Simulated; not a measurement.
Input file:

```yaml
crystal:
  lattice:
    - [3.072, 0.0, 0.0]
    - [-1.536, 2.6604300404, 0.0]
    - [0.0, 0.0, 18.73]
  atoms:
    - { symbol: Ti, position: [0.0, 0.0, 0.0] }
    - { symbol: Ti, position: [0.0, 0.0, 0.5] }
    - { symbol: Ti, position: [0.3333333333, 0.6666666667, 0.129] }
    - { symbol: Ti, position: [0.6666666667, 0.3333333333, 0.629] }
    - { symbol: Ti, position: [0.3333333333, 0.6666666667, 0.371] }
    - { symbol: Ti, position: [0.6666666667, 0.3333333333, 0.871] }
    - { symbol: Al, position: [0.0, 0.0, 0.25] }
    - { symbol: Al, position: [0.0, 0.0, 0.75] }
    - { symbol: C, position: [0.3333333333, 0.6666666667, 0.5701] }
    - { symbol: C, position: [0.6666666667, 0.3333333333, 0.0701] }
    - { symbol: C, position: [0.3333333333, 0.6666666667, 0.9299] }
    - { symbol: C, position: [0.6666666667, 0.3333333333, 0.4299] }
basis:
  ecutwfc: 500
kpoints:
  mp_grid: { grid: [12, 12, 2] }
hamiltonian:
  xc: r2scan
scf:
  occupations: { method: gaussian, width: 0.1 }
output:
  forces: true
  stress: true
  eigenvalues: true
relax:
  adjacent_minimum: "off"
  f_tol: 0.01
  max_steps: 40
```

Launched with
```bash
dft run input.yaml --threads 2 --pin off --max-ram 5120MiB --backend cpu --events-out ev --progress --plain --runs-dir out
```

All numbers below come from DFT r2SCAN, scalar-relativistic, plane waves, PAW.

Part of what the program printed, abridged:

```
Warning: output.stress: scf.convergence.dr2_threshold = 1e-7 eV (the SCF's general default) is looser than the 1.2e-9 eV advised for a printed stress (1e-10 eV for each atom of the cell: 12). ...
Pseudopotentials: kind: paw
Pseudopotential: Ti, paw, valence charge 12, recommended cutoff 500 eV (meta_gga)
Pseudopotential: Al, paw, valence charge 3, recommended cutoff 500 eV (meta_gga)
Pseudopotential: C, paw, valence charge 4, recommended cutoff 500 eV (meta_gga)
Functional definition: r2SCAN
Crystal: 12 atoms, lattice volume = 153.077 Å³
Basis set: ecut = 500 eV, 3909 PW (Γ), exchange–correlation on 96×96×576 points (64 copies of the dense FFT grid, shifted against one another)
Bands: 59, of which v1, the nominal top of the filled ones, is band 47 counted from 1 (46 counted from 0)
Symmetry: 24 space group operations
Space group: P63/mmc (ITA 194), of the structure as read, at distance tolerance 5.3e-5 Å
k-points: 38 of 288
Initial density: superposition of atomic densities (neutral atoms: chi_scale 0, normalization atom), corrected by the library's trained network
Initial wavefunctions: pseudopotential atomic-orbital guess
Functional: x = r2scan, c = r2scan; τ floored in thin density (d = 2e-4 eV/Å³)
SCF iter   1: F=—  HF=-17124.150139 eV  |F-HF|=—  |Δ(HF+E_count)|=         —  Δρ=1.65e-2  dr2=5.11e-1  dr2_τ=6.14e-1  ethr=1.77e-3  ⟨swp⟩=5.1  Hψ=8911  notcnv=0  defer=9
SCF iter   2: F=—  HF=-17124.350936 eV  |F-HF|=—  |Δ(HF+E_count)|=   2.01e-1  Δρ=4.54e-3  dr2=3.13e-2  dr2_τ=9.62e-3  ethr=5.43e-4  ⟨swp⟩=3.3  Hψ=4640  notcnv=0  defer=227
SCF iter   3: F=—  HF=-17124.356498 eV  |F-HF|=—  |Δ(HF+E_count)|=   5.56e-3  Δρ=2.72e-3  dr2=1.21e-2  dr2_τ=5.36e-4  ethr=3.33e-5  ⟨swp⟩=1.0  Hψ=2016  notcnv=0  defer=227
SCF iter   4: F=—  HF=-17124.359869 eV  |F-HF|=—  |Δ(HF+E_count)|=   3.37e-3  Δρ=1.00e-3  dr2=4.75e-3  dr2_τ=1.52e-4  ethr=1.29e-5  ⟨swp⟩=2.0  Hψ=2779  notcnv=0  defer=227
SCF iter   5: F=—  HF=-17124.359545 eV  |F-HF|=—  |Δ(HF+E_count)|=   3.25e-4  Δρ=3.74e-4  dr2=5.51e-4  dr2_τ=1.09e-5  ethr=5.06e-6  ⟨swp⟩=2.0  Hψ=2407  notcnv=0  defer=227
SCF iter   6: F=—  HF=-17124.359520 eV  |F-HF|=—  |Δ(HF+E_count)|=   2.44e-5  Δρ=1.82e-4  dr2=1.14e-4  dr2_τ=7.71e-6  ethr=5.86e-7  ⟨swp⟩=2.0  Hψ=3108  notcnv=0  defer=227
SCF iter   7: F=—  HF=-17124.359513 eV  |F-HF|=—  |Δ(HF+E_count)|=   7.03e-6  Δρ=7.27e-5  dr2=1.96e-5  dr2_τ=2.63e-7  ethr=1.21e-7  ⟨swp⟩=2.0  Hψ=2359  notcnv=0  defer=227
SCF iter   8: F=-17124.359514 eV  HF=-17124.359514 eV  |F-HF|=2.93e-8  |Δ(HF+E_count)|=   4.45e-7  Δρ=9.94e-6  dr2=1.36e-7  dr2_τ=7.37e-9  ethr=2.66e-9  ⟨swp⟩=10.0  Hψ=10009  notcnv=0
SCF 1 converged in 8 iterations: F = -17124.359514 eV  dr2 = 1.36e-7
relax step   1: F+E_penalty+E_count = -17124.35951358 eV  Δ(F+E_penalty+E_count) = +0.000e0 eV  max|allowed force component| = 6.016e-1 eV/Å  Δτ_max = 0.0000 Å  (8 SCF iters, dr2 threshold 2.50e-6 eV, accepted)
Initial density: handed on by an earlier stage of this run
Initial wavefunctions: those handed on with the density
SCF iter   1: F=—  HF=-17124.012375 eV  |F-HF|=—  |Δ(HF+E_count)|=         —  Δρ=1.02e-2  dr2=9.54e-1  dr2_τ=1.01e0  ethr=1.02e-3  ⟨swp⟩=1.0  Hψ=6755  notcnv=0  defer=210
SCF iter   2: F=—  HF=-17124.417021 eV  |F-HF|=—  |Δ(HF+E_count)|=   4.05e-1  Δρ=5.48e-3  dr2=1.97e-1  dr2_τ=4.96e-3  ethr=1.02e-3  ⟨swp⟩=2.3  Hψ=2448  notcnv=0  defer=210
SCF iter   3: F=—  HF=-17124.404022 eV  |F-HF|=—  |Δ(HF+E_count)|=   1.30e-2  Δρ=3.12e-3  dr2=1.33e-1  dr2_τ=1.92e-3  ethr=2.09e-4  ⟨swp⟩=2.1  Hψ=2775  notcnv=0  defer=215
SCF iter   4: F=—  HF=-17124.394589 eV  |F-HF|=—  |Δ(HF+E_count)|=   9.43e-3  Δρ=1.17e-3  dr2=5.23e-3  dr2_τ=9.67e-5  ethr=1.42e-4  ⟨swp⟩=1.4  Hψ=2512  notcnv=0  defer=214
SCF iter   5: F=—  HF=-17124.393836 eV  |F-HF|=—  |Δ(HF+E_count)|=   7.53e-4  Δρ=5.31e-4  dr2=1.43e-3  dr2_τ=3.80e-5  ethr=5.56e-6  ⟨swp⟩=2.0  Hψ=2918  notcnv=0  defer=214
SCF iter   6: F=—  HF=-17124.393743 eV  |F-HF|=—  |Δ(HF+E_count)|=   9.29e-5  Δρ=2.26e-4  dr2=8.85e-5  dr2_τ=1.07e-5  ethr=1.53e-6  ⟨swp⟩=2.0  Hψ=2627  notcnv=0  defer=214
SCF iter   7: F=-17124.393747 eV  HF=-17124.393747 eV  |F-HF|=1.93e-7  |Δ(HF+E_count)|=   4.36e-6  Δρ=8.36e-5  dr2=1.10e-5  dr2_τ=7.83e-7  ethr=2.41e-8  ⟨swp⟩=11.0  Hψ=10279  notcnv=0
SCF 2 converged in 7 iterations: F = -17124.393747 eV  dr2 = 1.10e-5
relax step   2: F+E_penalty+E_count = -17124.39374723 eV  Δ(F+E_penalty+E_count) = -3.423e-2 eV  max|allowed force component| = 2.021e-1 eV/Å  Δτ_max = 0.0628 Å  (7 SCF iters, dr2 threshold 2.26e-5 eV, accepted)
SCF iter   1: F=—  HF=-17124.360440 eV  |F-HF|=—  |Δ(HF+E_count)|=         —  Δρ=3.44e-3  dr2=9.92e-2  dr2_τ=1.14e-1  ethr=1.27e-3  ⟨swp⟩=2.0  Hψ=3155  notcnv=0  defer=215
SCF iter   2: F=—  HF=-17124.410834 eV  |F-HF|=—  |Δ(HF+E_count)|=   5.04e-2  Δρ=1.79e-3  dr2=2.07e-2  dr2_τ=6.13e-4  ethr=1.06e-4  ⟨swp⟩=2.1  Hψ=2887  notcnv=0  defer=217
SCF iter   3: F=—  HF=-17124.409387 eV  |F-HF|=—  |Δ(HF+E_count)|=   1.45e-3  Δρ=9.17e-4  dr2=1.20e-2  dr2_τ=1.55e-4  ethr=2.20e-5  ⟨swp⟩=1.9  Hψ=2292  notcnv=0  defer=217
SCF iter   4: F=—  HF=-17124.408455 eV  |F-HF|=—  |Δ(HF+E_count)|=   9.32e-4  Δρ=3.85e-4  dr2=4.16e-4  dr2_τ=1.15e-5  ethr=1.27e-5  ⟨swp⟩=1.9  Hψ=2320  notcnv=0  defer=217
SCF iter   5: F=—  HF=-17124.408365 eV  |F-HF|=—  |Δ(HF+E_count)|=   9.00e-5  Δρ=1.68e-4  dr2=2.19e-4  dr2_τ=3.54e-6  ethr=4.43e-7  ⟨swp⟩=2.1  Hψ=3002  notcnv=0  defer=217
SCF iter   6: F=—  HF=-17124.408352 eV  |F-HF|=—  |Δ(HF+E_count)|=   1.26e-5  Δρ=6.36e-5  dr2=6.43e-6  dr2_τ=6.39e-7  ethr=2.33e-7  ⟨swp⟩=2.0  Hψ=2406  notcnv=0  defer=217
SCF iter   7: F=-17124.408352 eV  HF=-17124.408353 eV  |F-HF|=6.77e-7  |Δ(HF+E_count)|=   6.89e-7  Δρ=3.07e-5  dr2=1.72e-6  dr2_τ=1.82e-7  ethr=2.72e-9  ⟨swp⟩=10.3  Hψ=9804  notcnv=0
SCF 3 converged in 7 iterations: F = -17124.408352 eV  dr2 = 1.72e-6
relax step   3: F+E_penalty+E_count = -17124.40835218 eV  Δ(F+E_penalty+E_count) = -1.460e-2 eV  max|allowed force component| = 8.390e-2 eV/Å  Δτ_max = 0.0208 Å  (7 SCF iters, dr2 threshold 2.55e-6 eV, accepted)
SCF iter   1: F=—  HF=-17124.409259 eV  |F-HF|=—  |Δ(HF+E_count)|=         —  Δρ=5.08e-4  dr2=7.89e-4  dr2_τ=8.90e-4  ethr=4.35e-5  ⟨swp⟩=1.9  Hψ=3093  notcnv=0
SCF iter   2: F=—  HF=-17124.409126 eV  |F-HF|=—  |Δ(HF+E_count)|=   1.32e-4  Δρ=2.93e-4  dr2=3.25e-4  dr2_τ=6.26e-6  ethr=8.39e-7  ⟨swp⟩=2.0  Hψ=3321  notcnv=0
SCF iter   3: F=—  HF=-17124.409091 eV  |F-HF|=—  |Δ(HF+E_count)|=   3.49e-5  Δρ=1.46e-4  dr2=9.38e-5  dr2_τ=1.35e-6  ethr=3.46e-7  ⟨swp⟩=2.0  Hψ=2446  notcnv=0
SCF iter   4: F=—  HF=-17124.409078 eV  |F-HF|=—  |Δ(HF+E_count)|=   1.39e-5  Δρ=3.63e-5  dr2=8.51e-6  dr2_τ=1.27e-7  ethr=9.97e-8  ⟨swp⟩=2.0  Hψ=2851  notcnv=0
SCF iter   5: F=—  HF=-17124.409077 eV  |F-HF|=—  |Δ(HF+E_count)|=   1.77e-7  Δρ=1.29e-5  dr2=9.97e-7  dr2_τ=2.75e-8  ethr=9.05e-9  ⟨swp⟩=1.9  Hψ=2213  notcnv=0
SCF iter   6: F=-17124.409077 eV  HF=-17124.409077 eV  |F-HF|=8.66e-8  |Δ(HF+E_count)|=   5.23e-8  Δρ=6.31e-6  dr2=1.13e-7  dr2_τ=6.52e-9  ethr=8.45e-10  ⟨swp⟩=8.6  Hψ=8606  notcnv=0
SCF 4 converged in 6 iterations: F = -17124.409077 eV  dr2 = 1.13e-7
relax step   4: F+E_penalty+E_count = -17124.40907726 eV  Δ(F+E_penalty+E_count) = -7.251e-4 eV  max|allowed force component| = 1.574e-2 eV/Å  Δτ_max = 0.0051 Å  (6 SCF iters, dr2 threshold 7.94e-7 eV, accepted)
SCF iter   1: F=—  HF=-17124.409128 eV  |F-HF|=—  |Δ(HF+E_count)|=         —  Δρ=8.12e-5  dr2=2.10e-5  dr2_τ=2.33e-5  ethr=2.03e-7  ⟨swp⟩=2.0  Hψ=3674  notcnv=0
SCF iter   2: F=—  HF=-17124.409105 eV  |F-HF|=—  |Δ(HF+E_count)|=   2.22e-5  Δρ=4.77e-5  dr2=9.87e-6  dr2_τ=1.59e-7  ethr=2.23e-8  ⟨swp⟩=2.0  Hψ=2938  notcnv=0
SCF iter   3: F=—  HF=-17124.409105 eV  |F-HF|=—  |Δ(HF+E_count)|=   9.46e-7  Δρ=2.40e-5  dr2=2.75e-6  dr2_τ=4.07e-8  ethr=1.05e-8  ⟨swp⟩=2.0  Hψ=2296  notcnv=0
SCF iter   4: F=—  HF=-17124.409104 eV  |F-HF|=—  |Δ(HF+E_count)|=   3.80e-7  Δρ=6.60e-6  dr2=2.70e-7  dr2_τ=4.26e-9  ethr=2.92e-9  ⟨swp⟩=2.0  Hψ=2738  notcnv=0
SCF iter   5: F=-17124.409104 eV  HF=-17124.409104 eV  |F-HF|=2.31e-8  |Δ(HF+E_count)|=   8.74e-9  Δρ=2.26e-6  dr2=2.63e-8  dr2_τ=8.50e-10  ethr=1.06e-10  ⟨swp⟩=6.9  Hψ=7910  notcnv=0
SCF 5 converged in 5 iterations: F = -17124.409104 eV  dr2 = 2.63e-8
relax step   5: F+E_penalty+E_count = -17124.40910414 eV  Δ(F+E_penalty+E_count) = -2.688e-5 eV  max|allowed force component| = 1.380e-4 eV/Å  Δτ_max = 0.0008 Å  (5 SCF iters, accepted)
SCF iter   1: F=—  HF=-17124.409104 eV  |F-HF|=—  |Δ(HF+E_count)|=         —  Δρ=2.26e-6  dr2=2.63e-8  dr2_τ=8.51e-10  ethr=2.78e-11  ⟨swp⟩=1.0  Hψ=6270  notcnv=0
SCF iter   2: F=-17124.409104 eV  HF=-17124.409104 eV  |F-HF|=4.36e-9  |Δ(HF+E_count)|=   1.63e-9  Δρ=9.43e-7  dr2=6.01e-9  dr2_τ=2.40e-10  ethr=2.78e-11  ⟨swp⟩=3.9  Hψ=5754  notcnv=0
SCF 6 converged in 2 iterations: F = -17124.409104 eV  dr2 = 6.01e-9
SCF converged after 2 iterations
Free energy (F): -17124.409104 eV
Harris-Foulkes:  -17124.409104 eV  (|F-HF|=4.36e-9)
Internal energy: -17124.390215 eV  (E = F + TS)
E sigma→0 (E₀):  -17124.399660 eV
Entropy (-TS):   -0.018889 eV (-1.574 meV/atom)
Fermi energy:    12.345658 eV
--- Per-component energies (eV) ---
  E_band       = -980.029007
  E_kinetic    = 2043.551398
  E_local      = -8868.601367  (includes V_loc(G=0)·N_el)
  E_nonlocal   = 157.603858
  E_hartree    = 3926.829112
  E_xc         = -828.724141
  E_vxc        = -1131.393276  (∫ρ·V_xc dr)
  E_paw        = -7684.488484  (= ΣΔE_a)
  E_vpaw       = -1105.593901  (= ΣTr[D̂ρ^β])
  E_aug_tail   = 0.000560  (compensation charges beyond the density's cutoff)
  E_vtau       = 70.739510  (kinetic-family band-sum trace: ∫τ·v_τ [+ j·A + Jᵃ·Aᵃ] dr)
  E_ewald      = -5868.821097
  E_core_change = -1.740054  (= ΣΔE_core)
  E_smearing   = -0.018889  (= −TS)
--- Forces (eV/Å), atoms counted from 1 ---
  atom   1  Ti     0.00000000     0.00000000     0.00000000
  atom   2  Ti     0.00000000     0.00000000     0.00000000
  atom   3  Ti     0.00000000     0.00000000     0.00008734
  atom   4  Ti     0.00000000     0.00000000     0.00008734
  atom   5  Ti     0.00000000     0.00000000    -0.00008734
  atom   6  Ti     0.00000000     0.00000000    -0.00008734
  atom   7  Al     0.00000000     0.00000000     0.00000000
  atom   8  Al     0.00000000     0.00000000     0.00000000
  atom   9  C      0.00000000     0.00000000    -0.00003374
  atom  10  C      0.00000000     0.00000000    -0.00003374
  atom  11  C      0.00000000     0.00000000     0.00003374
  atom  12  C      0.00000000     0.00000000     0.00003374
--- Stress (GPa, compression-positive) ---
       -0.792044       0.000000       0.000000
        0.000000      -0.792044       0.000000
        0.000000       0.000000      -1.788925
  P = ⅓ Tr σ = -1.1243 GPa (-11.243 kbar)
--- Band table (eV; the first three rows and the last of 38) ---
  k-point 0: bands = ["-46.7513", "-46.7513", "-46.6546", "-46.6545", "-46.6386", "-46.6386", "-22.2119", "-22.2110", "-21.9525", "-21.9502", "-21.7653", "-21.7653", "-21.7653", "-21.7653", "-21.7439", "-21.7425", "-21.6726", "-21.6726", "-21.6725", "-21.6725", "-21.6652", "-21.6652", "-21.6652", "-21.6652", "-0.3523", "-0.3280", "1.0780", "1.1516", "4.1067", "4.3375", "6.4184", "7.0027", "8.5376", "9.4201", "9.4201", "9.4215", "9.4215", "9.5842", "10.2662", "10.6790", "10.6790", "10.6830", "10.6830", "11.0771", "13.0214", "13.1545", "13.1727", "13.1727", "13.1812", "13.1812", "14.0837", "14.0837", "14.1028", "14.1028", "14.3148", "14.3148", "14.3566", "14.3566", "15.2483"]
  k-point 1: bands = ["-46.7513", "-46.7513", "-46.6545", "-46.6545", "-46.6386", "-46.6386", "-22.2115", "-22.2115", "-21.9514", "-21.9514", "-21.7653", "-21.7653", "-21.7653", "-21.7653", "-21.7432", "-21.7432", "-21.6726", "-21.6726", "-21.6726", "-21.6726", "-21.6652", "-21.6652", "-21.6652", "-21.6652", "-0.3404", "-0.3404", "1.1146", "1.1146", "4.2159", "4.2159", "6.6837", "6.6837", "8.9979", "8.9979", "9.4208", "9.4208", "9.4208", "9.4208", "10.6810", "10.6810", "10.6810", "10.6810", "10.7629", "10.7629", "13.0930", "13.0930", "13.1769", "13.1769", "13.1769", "13.1769", "14.0928", "14.0928", "14.0928", "14.0928", "14.3358", "14.3358", "14.3358", "14.3358", "15.2654"]
  k-point 2: bands = ["-46.7474", "-46.7474", "-46.6514", "-46.6513", "-46.6363", "-46.6362", "-22.2025", "-22.2016", "-21.9558", "-21.9537", "-21.7851", "-21.7850", "-21.7731", "-21.7731", "-21.7516", "-21.7503", "-21.6923", "-21.6922", "-21.6863", "-21.6862", "-21.6782", "-21.6782", "-21.6686", "-21.6686", "-0.2310", "-0.2084", "1.1398", "1.2042", "4.2500", "4.4497", "6.5800", "7.1336", "8.4180", "9.1601", "9.4638", "9.4651", "9.5023", "9.7722", "9.9780", "10.3853", "10.6479", "10.6515", "10.7268", "11.0846", "12.9374", "12.9691", "13.0313", "13.2158", "13.2657", "13.2771", "13.7434", "13.8686", "13.9984", "14.0275", "14.3611", "14.4189", "14.4518", "14.4615", "15.1987"]
  k-point 37: bands = ["-46.6822", "-46.6822", "-46.6007", "-46.6007", "-46.6007", "-46.6007", "-22.0863", "-22.0863", "-22.0862", "-22.0862", "-22.0571", "-22.0571", "-21.9305", "-21.9305", "-21.9304", "-21.9304", "-21.9092", "-21.9092", "-21.8178", "-21.8178", "-21.8170", "-21.8170", "-21.7760", "-21.7760", "1.9544", "1.9544", "1.9545", "1.9545", "7.6969", "7.6969", "8.3833", "8.3833", "8.4432", "8.4432", "8.8234", "8.8234", "9.3747", "9.3747", "9.5345", "9.5345", "10.0058", "10.0058", "10.8270", "10.8270", "11.0347", "11.0347", "11.4491", "11.4491", "12.7307", "12.7307", "14.3678", "14.3678", "14.3870", "14.3870", "14.8424", "14.8424", "15.0620", "15.0620", "15.2724"]
--- Relaxed structure (5 steps of the walk, 5 accepted, 0 SCFs on fresh bases) ---
  F+E_penalty+E_count = -17124.40910414 eV   max|allowed force component| = 1.380e-4 eV/Å
  atoms:
    - { symbol: Ti, position: [0.0, 0.0, 0.0] }
    - { symbol: Ti, position: [0.0, 0.0, 0.5] }
    - { symbol: Ti, position: [0.33333333, 0.66666666, 0.12673966] }
    - { symbol: Ti, position: [0.66666666, 0.33333333, 0.62673966] }
    - { symbol: Ti, position: [0.33333333, 0.66666666, 0.37326033] }
    - { symbol: Ti, position: [0.66666666, 0.33333333, 0.87326033] }
    - { symbol: Al, position: [0.0, 0.0, 0.25] }
    - { symbol: Al, position: [0.0, 0.0, 0.74999999] }
    - { symbol: C, position: [0.33333333, 0.66666666, 0.56928230] }
    - { symbol: C, position: [0.66666666, 0.33333333, 0.06928230] }
    - { symbol: C, position: [0.33333333, 0.66666666, 0.93071769] }
    - { symbol: C, position: [0.66666666, 0.33333333, 0.43071769] }
```

The relaxation met its thresholds.

The run took 3 min on 2 threads of Intel(R) Xeon(R) Processor @ 2.50GHz (Skylake/Cascade Lake), with other jobs on the host, peak memory 0.99 GiB.